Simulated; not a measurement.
The system is BaMn2As2.

```
Ba As Mn
1.0
    -2.13184    2.13184    6.69049
     2.13184   -2.13184    6.69049
     2.13184    2.13184   -6.69049
Ba As Mn
1 2 2
Direct
  0.00000 0.00000 0.00000
  0.36192 0.36192 0.00000
  0.63808 0.63808 0.00000
  0.25000 0.75000 0.50000
  0.75000 0.25000 0.50000
```

The cell is a database's computed one.

| Item | Value |
| --- | --- |
| Program | unnamed code |
| Task | relaxation of cell and atoms |
| Functional | revPBE |
| Dispersion | D3(BJ) |
| Potentials or basis | built-in PAW |
| Cutoff | 420 eV (not typed: the program's choice for these potentials) |
| k mesh | 9 × 9 × 9 |
| Occupations | fermi-dirac, width 0.05 eV |
| Spin | collinear spin, ferromagnetic start |
| Starting moments | [0.0, 0.0, 0.0, 4.0, 4.0] μB |

At the start: volume 24.33 Å³/atom.

Q: Where does the relaxation end?

A: It ends after 8 steps and the volume is 19.45 Å³/atom (-20.1 %); space group I4/mmm (No. 139, to 0.05 Å); moment 3.80 μB per cell.

Step by step:
```tsv
step	energy change (eV)	largest force (eV/Å)	volume (Å³)
1	0.0000	0.5272	121.63
2	-0.3451	0.6076	108.75
3	-0.5615	1.1339	99.30
4	-0.7210	0.0782	97.56
5	-0.7650	0.0270	97.37
6	-0.7877	0.0096	96.92
7	-0.7879	0.0084	97.23
8	-0.7841	0.0090	97.23
```

Final structure:
```
Ba As Mn
1.0
    -1.91693    1.91693    6.61488
     1.91693   -1.91693    6.61488
     1.91693    1.91693   -6.61488
Ba As Mn
1 2 2
Direct
  0.00000 0.00000 0.00000
  0.35810 0.35810 0.00000
  0.64190 0.64190 0.00000
  0.25000 0.75000 0.50000
  0.75000 0.25000 0.50000
```

Caveat: the volume moved by over 15 %; the plane-wave basis is chosen anew once the cell has moved, so the energies of steps on either side of that aren't comparable; only a ferromagnetic start was run, and an antiferromagnetic order may lie lower in energy; the PAW data sets come from PBE, with cores solved anew for the run's functional, which leaves a small shift of forces and pressure.

The revPBE+D3(BJ) cell relaxation behind this (5 atoms in its input) needed 9.5 min (wall time) on 2 threads of Intel Xeon at 2.5 GHz (Skylake/Cascade Lake), with a peak memory of 0.91 GiB. Command: `dft run input.yaml --threads 2 --pin off --max-ram 5632MiB --backend cpu --events-out ev --progress --plain --runs-dir out`. The host was shared with other jobs. The program was a development build.
